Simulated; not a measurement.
# Ni: non-collinear starts, part 2 of 2

Aim: see whether Ni prefers collinear or canted moments in this cell. 10 non-collinear runs start from different directions. System: Ni, the measured crystal structure (space group Fm-3m, four primitive cells); the cell holds 4 atoms. Source: COD entry 2102293.

DFT PBEsol, PAW, plane waves, scalar-relativistic. Earlier steps stand in the parts before.

## 7. Moments in random directions

File input.yaml:

```yaml
crystal:
  lattice:
    - [3.5442, 0.0, 0.0]
    - [0.0, 3.5442, 0.0]
    - [0.0, 0.0, 3.5442]
  atoms:
    - { symbol: Ni, position: [0.0, 0.0, 0.0], spin: 2.0, spin_axis: [-1.465, 1.362, -0.015] }
    - { symbol: Ni, position: [0.0, 0.5, 0.5], spin: 2.0, spin_axis: [1.152, 0.718, -1.469] }
    - { symbol: Ni, position: [0.5, 0.0, 0.5], spin: 2.0, spin_axis: [1.603, 0.06, -1.194] }
    - { symbol: Ni, position: [0.5, 0.5, 0.0], spin: 2.0, spin_axis: [-0.229, -1.769, 0.905] }
hamiltonian:
  xc: pbesol
  pseudopotentials: { kind: paw }
  noncollinear_xc: multicollinear
basis:
  ecutwfc: 420
kpoints:
  mp_grid: { grid: [5, 5, 5] }
scf:
  occupations: { method: fermi_dirac, width: 0.1 }
  lower_state_search: "off"
  max_iter: 150
output:
  forces: true
  stress: true
magnetization:
  noncollinear: true
```

The run is started by

```sh
$ dft run input.yaml --threads 4 --pin off --max-ram 9216MiB --backend cpu --events-out ev --progress --plain --runs-dir out
```

What it wrote, cut to the lines that bear on the results:

```text
[... 17 lines as in an earlier run ...]
Starting moments: Σ|m| = 8 μB on 4 of 4 sites
[... 2 lines as in an earlier run ...]
[...]
SCF iter   1: F=—  HF=-23218.141875 eV  |F-HF|=—  |Δ(HF+E_count)|=         —  Δρ=1.69e-1  dr2=4.97e-1  dr2_m=7.55e0  ethr=6.90e-4  |M|=1.55e0 ∫|m|=3.62e0 μB  |m|>n=0.0e0 m-floor=0.0e0 τ_xc=1.1e-2 mc-row=0.0e0  β_m=0.30  ⟨swp⟩=2.1  Hψ=9646  notcnv=0
[...]
[... 1 line as in an earlier run ...]
[...]
spin-set hold released at iteration 7 (site moments contracting): the magnetisation degrees of freedom join the quasi-Newton model from the next iteration; the mixer history was flushed
[...]
SCF iter  24: F=-23219.892469 eV  HF=-23219.892469 eV  |F-HF|=2.19e-8  |Δ(HF+E_count)|=   1.07e-8  Δρ=8.15e-6  dr2=2.31e-8  dr2_m=1.62e-9  ethr=1.39e-10  |M|=2.76e0 ∫|m|=3.09e0 μB  |m|>n=0.0e0 m-floor=0.0e0 τ_xc=8.8e-8 mc-row=0.0e0  ⟨swp⟩=2.5  Hψ=6919  notcnv=0
[...]
SCF converged after 24 iterations
Magnetization: |M| = 2.7585 μB,  M = (+1.0360, +0.2346, -2.5458) μB
Absolute magnetization: 3.0968 μB (∫|m|, with the PAW one-centre terms)
  site 0: m = (+0.2726, +0.0617, -0.6699) μB, |m| = 0.7258 μB  (R = 1.03 Å)
  site 1: m = (+0.2726, +0.0617, -0.6699) μB, |m| = 0.7258 μB  (R = 1.03 Å)
  site 2: m = (+0.2726, +0.0617, -0.6699) μB, |m| = 0.7258 μB  (R = 1.03 Å)
  site 3: m = (+0.2726, +0.0617, -0.6698) μB, |m| = 0.7258 μB  (R = 1.03 Å)
Free energy (F): -23219.892469 eV
[...]
E sigma→0 (E₀):  -23219.789363 eV
Entropy (-TS):   -0.206211 eV (-51.553 meV/atom)
Fermi energy:    17.509648 eV
[... 27 lines left out: energy terms, forces, stress ...]
```

Run time: 15 s. Hardware: 4 threads of Arm Neoverse V2, shared host; peak memory 0.56 GiB.

End: Ni1 (0.27, 0.06, -0.67), Ni2 (0.27, 0.06, -0.67), Ni3 (0.27, 0.06, -0.67), Ni4 (0.27, 0.06, -0.67) μB (all parallel), no gap. The energy is that of step 2 within 0.2 meV/atom.

## 8. Opposed moments +-+- along z

File input.yaml:

```yaml
crystal:
  lattice:
    - [3.5442, 0.0, 0.0]
    - [0.0, 3.5442, 0.0]
    - [0.0, 0.0, 3.5442]
  atoms:
    - { symbol: Ni, position: [0.0, 0.0, 0.0], spin: 2.0, spin_axis: [0.0, 0.0, 2.0] }
    - { symbol: Ni, position: [0.0, 0.5, 0.5], spin: 2.0, spin_axis: [0.0, 0.0, -2.0] }
    - { symbol: Ni, position: [0.5, 0.0, 0.5], spin: 2.0, spin_axis: [0.0, 0.0, 2.0] }
    - { symbol: Ni, position: [0.5, 0.5, 0.0], spin: 2.0, spin_axis: [0.0, 0.0, -2.0] }
hamiltonian:
  xc: pbesol
  pseudopotentials: { kind: paw }
  noncollinear_xc: multicollinear
basis:
  ecutwfc: 420
kpoints:
  mp_grid: { grid: [5, 5, 5] }
scf:
  occupations: { method: fermi_dirac, width: 0.1 }
  lower_state_search: "off"
  max_iter: 150
output:
  forces: true
  stress: true
  write_density: true
  write_potential: true
  elf: true
  volumetric_format: npy
magnetization:
  noncollinear: true
```

The run is started by

```sh
$ dft run input.yaml --threads 4 --pin off --max-ram 9216MiB --backend cpu --events-out ev --progress --plain --runs-dir out
```

What it wrote, cut to the lines that bear on the results:

```text
[... 17 lines as in an earlier run ...]
Starting moments: Σ|m| = 8 μB on 4 of 4 sites
Starting magnetic order: antiferromagnet; a translation exchanges its spin sublattices: spin-degenerate at every k-point
[... 3 lines as in an earlier run ...]
SCF iter   1: F=—  HF=-23218.034643 eV  |F-HF|=—  |Δ(HF+E_count)|=         —  Δρ=2.76e-1  dr2=2.74e-2  dr2_m=7.78e0  ethr=3.83e-5  |M|=5.15e-17 ∫|m|=3.46e0 μB  |m|>n=0.0e0 m-floor=3.4e-3 τ_xc=0.0e0  β_m=0.30  ⟨swp⟩=2.1  Hψ=7763  notcnv=0
[...]
[... 1 line as in an earlier run ...]
[...]
spin-set hold released at iteration 9 (site moments contracting): the magnetisation degrees of freedom join the quasi-Newton model from the next iteration; the mixer history was flushed
[...]
SCF iter  20: F=-23219.736011 eV  HF=-23219.736011 eV  |F-HF|=3.64e-12  |Δ(HF+E_count)|=  1.46e-11  Δρ=1.94e-7  dr2=1.11e-11  dr2_m=7.00e-13  ethr=1.03e-12  |M|=2.73e-23 ∫|m|=4.35e-6 μB  |m|>n=0.0e0 m-floor=3.4e-3 τ_xc=0.0e0  ⟨swp⟩=4.6  Hψ=7644  notcnv=0
WARN: the starting moments were not kept: the SCF closed with an absolute magnetisation of 4.3e-6 μB, where they sum to 8 μB in size (4 sites). That is at most 0.1 of that sum. Measured as dr2_m measures the in/out step, that magnetisation stands 1.2e-11 eV from none, at or under the [...]
SCF converged after 20 iterations
[... 1 line as in an earlier run ...]
Magnetization: |M| = 0.0000 μB,  M = (+0.0000, +0.0000, +0.0000) μB
Absolute magnetization: 0.0000 μB (∫|m|, with the PAW one-centre terms)
Moment direction: held on its axis by an average over the rotations of spin about it
  site 0: m = (+0.0000, +0.0000, -0.0000) μB, |m| = 0.0000 μB  (R = 1.03 Å)
  site 1: m = (+0.0000, +0.0000, +0.0000) μB, |m| = 0.0000 μB  (R = 1.03 Å)
  site 2: m = (+0.0000, +0.0000, -0.0000) μB, |m| = 0.0000 μB  (R = 1.03 Å)
  site 3: m = (+0.0000, +0.0000, +0.0000) μB, |m| = 0.0000 μB  (R = 1.03 Å)
Free energy (F): -23219.736011 eV
[...]
E sigma→0 (E₀):  -23219.561016 eV
Entropy (-TS):   -0.349990 eV (-87.497 meV/atom)
Fermi energy:    17.350471 eV
[... 32 lines left out: energy terms, forces, stress, bands ...]
```

It took 12 s on 4 threads of Arm Neoverse V2, shared host; peak memory 0.5 GiB.

End: no moments. The energy is that of step 3 within 0.2 meV/atom.

## 9. Opposed moments ++-+ along z

File input.yaml:

```yaml
crystal:
  lattice:
    - [3.5442, 0.0, 0.0]
    - [0.0, 3.5442, 0.0]
    - [0.0, 0.0, 3.5442]
  atoms:
    - { symbol: Ni, position: [0.0, 0.0, 0.0], spin: 2.0, spin_axis: [0.0, 0.0, 2.0] }
    - { symbol: Ni, position: [0.0, 0.5, 0.5], spin: 2.0, spin_axis: [0.0, 0.0, 2.0] }
    - { symbol: Ni, position: [0.5, 0.0, 0.5], spin: 2.0, spin_axis: [0.0, 0.0, -2.0] }
    - { symbol: Ni, position: [0.5, 0.5, 0.0], spin: 2.0, spin_axis: [0.0, 0.0, 2.0] }
hamiltonian:
  xc: pbesol
  pseudopotentials: { kind: paw }
  noncollinear_xc: multicollinear
basis:
  ecutwfc: 420
kpoints:
  mp_grid: { grid: [5, 5, 5] }
scf:
  occupations: { method: fermi_dirac, width: 0.1 }
  lower_state_search: "off"
  max_iter: 150
output:
  forces: true
  stress: true
magnetization:
  noncollinear: true
```

The run is started by

```sh
$ dft run input.yaml --threads 4 --pin off --max-ram 9216MiB --backend cpu --events-out ev --progress --plain --runs-dir out
```

What it wrote, cut to the lines that bear on the results:

```text
[... 9 lines as in an earlier run ...]
Symmetry: 48 space group operations + 48 with time reversal
[... 7 lines as in an earlier run ...]
Starting moments: Σ|m| = 8 μB on 4 of 4 sites
[... 2 lines as in an earlier run ...]
[...]
SCF iter   1: F=—  HF=-23218.278669 eV  |F-HF|=—  |Δ(HF+E_count)|=         —  Δρ=2.70e-1  dr2=1.47e0  dr2_m=7.44e0  ethr=2.04e-3  |M|=2.67e0 ∫|m|=3.69e0 μB  |m|>n=0.0e0 m-floor=0.0e0 τ_xc=0.0e0  β_m=0.30  ⟨swp⟩=2.1  Hψ=3577  notcnv=0
[...]
[... 1 line as in an earlier run ...]
[...]
spin-set hold released at iteration 9 (site moments contracting): the magnetisation degrees of freedom join the quasi-Newton model from the next iteration; the mixer history was flushed
[...]
SCF iter  20: F=-23219.892469 eV  HF=-23219.892469 eV  |F-HF|=2.66e-9  |Δ(HF+E_count)|=   1.34e-8  Δρ=2.82e-6  dr2=4.24e-9  dr2_m=2.99e-10  ethr=1.39e-10  |M|=2.76e0 ∫|m|=3.09e0 μB  |m|>n=0.0e0 m-floor=0.0e0 τ_xc=0.0e0  ⟨swp⟩=3.2  Hψ=2830  notcnv=0
[...]
SCF converged after 20 iterations
[... 1 line as in an earlier run ...]
Magnetization: |M| = 2.7585 μB,  M = (+0.0000, +0.0000, +2.7585) μB
Absolute magnetization: 3.0968 μB (∫|m|, with the PAW one-centre terms)
Moment direction: held on its axis by an average over the rotations of spin about it
  site 0: m = (+0.0000, +0.0000, +0.7258) μB, |m| = 0.7258 μB  (R = 1.03 Å)
  site 1: m = (+0.0000, +0.0000, +0.7258) μB, |m| = 0.7258 μB  (R = 1.03 Å)
  site 2: m = (+0.0000, +0.0000, +0.7258) μB, |m| = 0.7258 μB  (R = 1.03 Å)
  site 3: m = (+0.0000, +0.0000, +0.7258) μB, |m| = 0.7258 μB  (R = 1.03 Å)
Free energy (F): -23219.892469 eV
[...]
E sigma→0 (E₀):  -23219.789364 eV
Entropy (-TS):   -0.206209 eV (-51.552 meV/atom)
Fermi energy:    17.509647 eV
[... 27 lines left out: energy terms, forces, stress ...]
```

Run time: 5.9 s. Hardware: 4 threads of Arm Neoverse V2, shared host; peak memory 0.44 GiB.

End: Ni1 (0.00, 0.00, 0.73), Ni2 (0.00, 0.00, 0.73), Ni3 (0.00, 0.00, 0.73), Ni4 (0.00, 0.00, 0.73) μB (all parallel), no gap. The energy is that of step 2 within 0.2 meV/atom.

## 10. Parallel moments fanned out by 15 degrees

File input.yaml:

```yaml
crystal:
  lattice:
    - [3.5442, 0.0, 0.0]
    - [0.0, 3.5442, 0.0]
    - [0.0, 0.0, 3.5442]
  atoms:
    - { symbol: Ni, position: [0.0, 0.0, 0.0], spin: 2.0, spin_axis: [0.518, 0.0, 1.932] }
    - { symbol: Ni, position: [0.0, 0.5, 0.5], spin: 2.0, spin_axis: [-0.518, 0.0, 1.932] }
    - { symbol: Ni, position: [0.5, 0.0, 0.5], spin: 2.0, spin_axis: [0.518, 0.0, 1.932] }
    - { symbol: Ni, position: [0.5, 0.5, 0.0], spin: 2.0, spin_axis: [-0.518, 0.0, 1.932] }
hamiltonian:
  xc: pbesol
  pseudopotentials: { kind: paw }
  noncollinear_xc: multicollinear
basis:
  ecutwfc: 420
kpoints:
  mp_grid: { grid: [5, 5, 5] }
scf:
  occupations: { method: fermi_dirac, width: 0.1 }
  lower_state_search: "off"
  max_iter: 150
output:
  forces: true
  stress: true
magnetization:
  noncollinear: true
```

The run is started by

```sh
$ dft run input.yaml --threads 4 --pin off --max-ram 9216MiB --backend cpu --events-out ev --progress --plain --runs-dir out
```

What it wrote, cut to the lines that bear on the results:

```text
[... 17 lines as in an earlier run ...]
Starting moments: Σ|m| = 8 μB on 4 of 4 sites
[... 2 lines as in an earlier run ...]
[...]
SCF iter   1: F=—  HF=-23218.587506 eV  |F-HF|=—  |Δ(HF+E_count)|=         —  Δρ=2.17e-1  dr2=3.67e-2  dr2_m=5.46e0  ethr=5.04e-5  |M|=3.75e0 ∫|m|=4.06e0 μB  |m|>n=0.0e0 m-floor=0.0e0 τ_xc=1.1e-2 mc-row=0.0e0  β_m=0.30  ⟨swp⟩=2.0  Hψ=7755  notcnv=0
[...]
[... 1 line as in an earlier run ...]
[...]
spin-set hold released at iteration 8 (site moments contracting): the magnetisation degrees of freedom join the quasi-Newton model from the next iteration; the mixer history was flushed
[...]
SCF iter  15: F=-23219.892469 eV  HF=-23219.892469 eV  |F-HF|=1.78e-10  |Δ(HF+E_count)|=   1.55e-7  Δρ=7.26e-6  dr2=1.02e-8  dr2_m=6.63e-10  ethr=1.39e-10  |M|=2.76e0 ∫|m|=3.09e0 μB  |m|>n=0.0e0 m-floor=0.0e0 τ_xc=2.2e-7 mc-row=0.0e0  ⟨swp⟩=3.3  Hψ=5987  notcnv=0
[...]
SCF converged after 15 iterations
Magnetization: |M| = 2.7585 μB,  M = (+0.0000, +0.0000, +2.7585) μB
Absolute magnetization: 3.0968 μB (∫|m|, with the PAW one-centre terms)
  site 0: m = (+0.0000, +0.0000, +0.7258) μB, |m| = 0.7258 μB  (R = 1.03 Å)
  site 1: m = (-0.0000, -0.0000, +0.7258) μB, |m| = 0.7258 μB  (R = 1.03 Å)
  site 2: m = (+0.0000, +0.0000, +0.7258) μB, |m| = 0.7258 μB  (R = 1.03 Å)
  site 3: m = (-0.0000, -0.0000, +0.7258) μB, |m| = 0.7258 μB  (R = 1.03 Å)
Free energy (F): -23219.892469 eV
[...]
E sigma→0 (E₀):  -23219.789364 eV
Entropy (-TS):   -0.206209 eV (-51.552 meV/atom)
Fermi energy:    17.509632 eV
[... 27 lines left out: energy terms, forces, stress ...]
```

Run time: 7.6 s. Hardware: 4 threads of Arm Neoverse V2, shared host; peak memory 0.49 GiB.

Final moments: Ni1 (0.00, 0.00, 0.73), Ni2 (0.00, 0.00, 0.73), Ni3 (0.00, 0.00, 0.73), Ni4 (0.00, 0.00, 0.73) μB (all parallel), no gap. The energy is that of step 2 within 0.2 meV/atom.

## 11. Moments in random directions, preconditioner LDOS

File input.yaml:

```yaml
crystal:
  lattice:
    - [3.5442, 0.0, 0.0]
    - [0.0, 3.5442, 0.0]
    - [0.0, 0.0, 3.5442]
  atoms:
    - { symbol: Ni, position: [0.0, 0.0, 0.0], spin: 2.0, spin_axis: [-0.545, -0.637, -1.816] }
    - { symbol: Ni, position: [0.0, 0.5, 0.5], spin: 2.0, spin_axis: [-0.636, -1.224, 1.448] }
    - { symbol: Ni, position: [0.5, 0.0, 0.5], spin: 2.0, spin_axis: [0.595, 1.028, -1.609] }
    - { symbol: Ni, position: [0.5, 0.5, 0.0], spin: 2.0, spin_axis: [1.764, 0.858, -0.392] }
hamiltonian:
  xc: pbesol
  pseudopotentials: { kind: paw }
  noncollinear_xc: multicollinear
basis:
  ecutwfc: 420
kpoints:
  mp_grid: { grid: [5, 5, 5] }
scf:
  occupations: { method: fermi_dirac, width: 0.1 }
  lower_state_search: "off"
  max_iter: 150
  mixing: { preconditioner: ldos }
output:
  forces: true
  stress: true
  write_density: true
  write_potential: true
  elf: true
  volumetric_format: npy
magnetization:
  noncollinear: true
```

The run is started by

```sh
$ dft run input.yaml --threads 4 --pin off --max-ram 9216MiB --backend cpu --events-out ev --progress --plain --runs-dir out
```

What it wrote, cut to the lines that bear on the results:

```text
[... 17 lines as in an earlier run ...]
Starting moments: Σ|m| = 8 μB on 4 of 4 sites
[... 2 lines as in an earlier run ...]
spin=Noncollinear: LDOS preconditioning applied to the charge; magnetization (m_x, m_y, m_z) channels mix plain (no charge-response kernel on spin).
[...]
SCF iter   1: F=—  HF=-23218.173834 eV  |F-HF|=—  |Δ(HF+E_count)|=         —  Δρ=1.89e-1  dr2=5.31e-1  dr2_m=7.55e0  ethr=7.38e-4  |M|=1.84e0 ∫|m|=3.64e0 μB  |m|>n=0.0e0 m-floor=0.0e0 τ_xc=1.2e-2 mc-row=0.0e0  β_m=0.30  ⟨swp⟩=2.1  Hψ=9636  notcnv=0
[...]
spin-set hold released at iteration 15 (site moments' squared step at or under half its running peak, from the soft ceiling on): the magnetisation degrees of freedom join the quasi-Newton model from the next iteration; the mixer history was flushed
[...]
SCF iter  25: F=-23219.892469 eV  HF=-23219.892469 eV  |F-HF|=3.99e-9  |Δ(HF+E_count)|=   1.56e-8  Δρ=3.63e-6  dr2=4.53e-9  dr2_m=1.81e-9  ethr=1.39e-10  |M|=2.76e0 ∫|m|=3.09e0 μB  |m|>n=0.0e0 m-floor=0.0e0 τ_xc=3.3e-7 mc-row=0.0e0  ⟨swp⟩=11.7  Hψ=15627  notcnv=0
[...]
SCF converged after 25 iterations
Magnetization: |M| = 2.7585 μB,  M = (+1.2961, -0.3515, -2.4096) μB
Absolute magnetization: 3.0968 μB (∫|m|, with the PAW one-centre terms)
  site 0: m = (+0.3410, -0.0925, -0.6340) μB, |m| = 0.7258 μB  (R = 1.03 Å)
  site 1: m = (+0.3410, -0.0925, -0.6340) μB, |m| = 0.7258 μB  (R = 1.03 Å)
  site 2: m = (+0.3410, -0.0925, -0.6340) μB, |m| = 0.7258 μB  (R = 1.03 Å)
  site 3: m = (+0.3410, -0.0925, -0.6340) μB, |m| = 0.7258 μB  (R = 1.03 Å)
Free energy (F): -23219.892469 eV
[...]
E sigma→0 (E₀):  -23219.789364 eV
Entropy (-TS):   -0.206210 eV (-51.552 meV/atom)
Fermi energy:    17.509644 eV
[... 32 lines left out: energy terms, forces, stress, bands ...]
```

Wall time 19 s (4 threads of Arm Neoverse V2, shared host); peak memory 0.57 GiB.

End: Ni1 (0.34, -0.09, -0.63), Ni2 (0.34, -0.09, -0.63), Ni3 (0.34, -0.09, -0.63), Ni4 (0.34, -0.09, -0.63) μB (all parallel), no gap. The energy is that of step 2 within 0.2 meV/atom.

## 12. The runs side by side

| step | start | iterations | end | above lowest (meV/atom) |
| --- | --- | --- | --- | --- |
| 2 | parallel moments along z | 15 | all parallel | 0.0 |
| 3 | opposed moments ++-- along z | 20 | one moment or none | 39.1 |
| 4 | four moments along the body diagonals | 21 | one moment or none | 39.1 |
| 5 | moments in random directions | 23 | all parallel | 0.0 |
| 6 | moments ++-- canted by 20 degrees | 17 | all parallel | 0.0 |
| 7 | moments in random directions | 24 | all parallel | 0.0 |
| 8 | opposed moments +-+- along z | 20 | one moment or none | 39.1 |
| 9 | opposed moments ++-+ along z | 20 | all parallel | 0.0 |
| 10 | parallel moments fanned out by 15 degrees | 15 | all parallel | 0.0 |
| 11 | moments in random directions, preconditioner LDOS | 25 | all parallel | 0.0 |

The 10 runs of this session took 1.9 min in all, from 5.3 s to 19 s each.

Decimal logarithm of the largest residual (eV) by iteration, counted through all cycles of a run (2 of the 10 runs):

| iteration | step 2 | step 3 |
| --- | --- | --- |
| 1 | 0.7 | 0.9 |
| 2 | 0.6 | 0.7 |
| 3 | 0.4 | 0.6 |
| 4 | 0.1 | 0.4 |
| 5 | -0.1 | 0.2 |
| 6 | -0.4 | 0.1 |
| 8 | -0.9 | -0.2 |
| 10 | -3.3 | -0.5 |
| 11 | -3.5 | -1.1 |
| 13 | -5.6 | -2.6 |
| 15 | -8.1 | -5.3 |
| 17 | - | -6.4 |
| 18 | - | -8.9 |
| 20 | - | -11.0 |

## 13. Results

This closing draws on all 2 parts.

| quantity | value |
| --- | --- |
| lowest end | Ni1 (0.00, 0.00, 0.73), Ni2 (0.00, 0.00, 0.73), Ni3 (0.00, 0.00, 0.73), Ni4 (0.00, 0.00, 0.73) μB (all parallel), no gap |
| reached by | 7 of 10 starts |
| parallel start | 0.0 meV/atom above the lowest |
| spread of the ends | 39.1 meV/atom |

The lowest end found is collinear, so canting gains nothing among these starts. The ends span 39.1 meV/atom, so the start decides the result. Only arrangements that fit this cell were tried.
